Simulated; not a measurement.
## Se: relaxation of cell and atoms with PBE

Crystal: Se.

```
Se
1.0
     4.36620    0.00000    0.00000
    -2.18310    3.78124    0.00000
     0.00000    0.00000    4.95360
Se
3
Direct
  0.77460 0.77460 0.00000
  0.00000 0.22540 0.66667
  0.22540 0.00000 0.33333
```

```
Program               : unnamed code
Task                  : relaxation of cell and atoms
Functional            : PBE
Potentials or basis   : built-in PAW
Cutoff                : 420 eV (not typed: the program's choice for these potentials)
k mesh                : 7 × 7 × 6
Occupations           : fermi-dirac, width 0.05 eV
Spin                  : no spin polarisation
Target pressure       : 30 GPa
Target pressure (GPa) : 30
```

```json
{
  "Relaxed volume": "17.24 Å³/atom",
  "Relaxed cell": "a = 3.369 Å, b = 3.369 Å, c = 5.263 Å, α = 90.00°, β = 90.00°, γ = 120.00°",
  "Space group after relaxing (to 0.05 Å)": "P3_121 (No. 152)",
  "Energy change on relaxing (the enthalpy is what falls)": "+578.4 meV/atom",
  "Ionic steps": "12",
  "Pressure after relaxing": "30.0 GPa",
  "Band gap on the k mesh": "none (metal or under the smearing width)"
}
```

Step by step:
```csv
step,energy change (eV),largest force (eV/Å),volume (Å³)
1,0.0000,0.4013,81.78
2,0.2846,0.9946,70.71
3,0.8703,1.4065,61.60
4,1.6240,1.3022,54.72
5,1.8455,0.6825,52.07
6,1.5991,0.3428,52.67
7,1.5782,0.1986,52.66
8,1.8140,0.1355,51.35
9,1.6960,0.0197,51.93
10,1.7330,0.0054,51.72
11,1.7334,0.0008,51.72
12,1.7351,0.0010,51.72
```

Final structure:
```xyz
3
Lattice="3.3685 0.0000 0.0000 -1.6843 2.9172 0.0000 0.0000 0.0000 5.2635" Properties=species:S:1:pos:R:3 pbc="T T T"
Se    1.1600    2.0091    0.0000
Se   -0.5243    0.9081    3.5090
Se    1.0486    0.0000    1.7545
```

Levels at points of the mesh, in eV from the Fermi level:
```tsv
k point	band 20	band 21	band 22	band 23	band 24	band 25	band 26	band 27	band 28	band 29
(0.00, 0.00, 0.00)	-2.36	-2.36	-1.97	-1.97	-1.65	1.80	1.80	3.38	5.65	5.65
(0.00, 0.00, -0.50)	-2.76	-2.76	-0.75	-0.31	-0.31	0.19	1.38	1.38	3.93	6.65
```

Run time: 37 s on 2 threads of Intel(R) Xeon(R) 6975P-C (Granite Rapids) (shared host), peak memory 0.42 GiB.

Caveat: the volume moved by over 15 %; the plane-wave basis is chosen anew once the cell has moved, so the energies of steps on either side of that aren't comparable.
